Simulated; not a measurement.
# CaP2H2O7 — 17O nuclear quadrupole resonance

Cell: a computed structure from the Materials Project (it need not be an observed phase), atoms as given.

```cif
data_CaP2H2O7
_symmetry_space_group_name_H-M 'C2/c'
_symmetry_Int_Tables_number 15
_cell_length_a 7.4947
_cell_length_b 8.1359
_cell_length_c 9.9019
_cell_angle_alpha 90.000
_cell_angle_beta 100.721
_cell_angle_gamma 90.000
loop_
_atom_site_label
_atom_site_type_symbol
_atom_site_symmetry_multiplicity
_atom_site_Wyckoff_symbol
_atom_site_fract_x
_atom_site_fract_y
_atom_site_fract_z
Ca Ca 4 a 0.0000 0.0000 0.0000
H H 8 f 0.2865 0.2073 0.3481
P P 8 f 0.6628 0.8860 0.1904
O11 O 8 f 0.7526 0.0227 0.1232
O15 O 8 f 0.8031 0.8293 0.3251
O19 O 8 f 0.5915 0.7404 0.1049
O23 O 4 e 0.5000 0.9762 0.2500
```

One atom of each set is listed; the run and its k-mesh use a cell of 24 atoms with edges of 5.53, 5.53, 9.90 Å.

Computed with an electronic-structure code: DFT, r2SCAN, plane waves and PAW, scalar-relativistic, 500 eV cutoff, Γ-centred 4×4×3 k-points, Fermi–Dirac smearing 0.02 eV.

17O: I = 5/2, Q = -25.58 mb (year-2017 value). Static lattice, zero field.

Task: At which frequencies do the 17O NQR lines lie?

Result: For I = 5/2 and η = 0 the lines are 3|C_Q|/20 and twice that; η pulls their ratio below 2. At large η the states mix, and weaker lines appear at sums of the main ones; lines under 5 % of the strongest are left out.

```json
{"site": "O11", "atoms": "4", "V_zz (10²¹ V/m²)": "8.87", "C_Q (MHz)": "-5.49", "η": "0.39", "line frequencies (MHz)": "0.948, 1.60"}
{"site": "O15", "atoms": "4", "V_zz (10²¹ V/m²)": "11.13", "C_Q (MHz)": "-6.89", "η": "0.98", "line frequencies (MHz)": "1.80, 1.83, 3.63"}
{"site": "O19", "atoms": "4", "V_zz (10²¹ V/m²)": "8.67", "C_Q (MHz)": "-5.36", "η": "0.04", "line frequencies (MHz)": "0.806, 1.61"}
{"site": "O23", "atoms": "2", "V_zz (10²¹ V/m²)": "13.11", "C_Q (MHz)": "-8.11", "η": "0.53", "line frequencies (MHz)": "1.54, 2.32"}
```

At O11 V_zz points along its bond to P (within 3°). At O19 V_zz points along the shorter of its two bonds, to P (within 1°). At O23 V_zz runs parallel to the line that joins its two neighbours (within 1°).

At this cell the principal stresses reach 5 GPa in size with r2SCAN, which can matter for small gradients. The largest force is 0.6 eV/Å, so the atoms aren't at the calculated equilibrium and relaxing them would move these values.

Hardware: 1 thread of Arm Neoverse V2 (aarch64; 8 cores open to the job, memory cap 2.5 GiB, no GPU), a shared host with a load of 0.4 a core. Wall time 85 s, CPU time 86 s, peak memory 1.3 GiB.
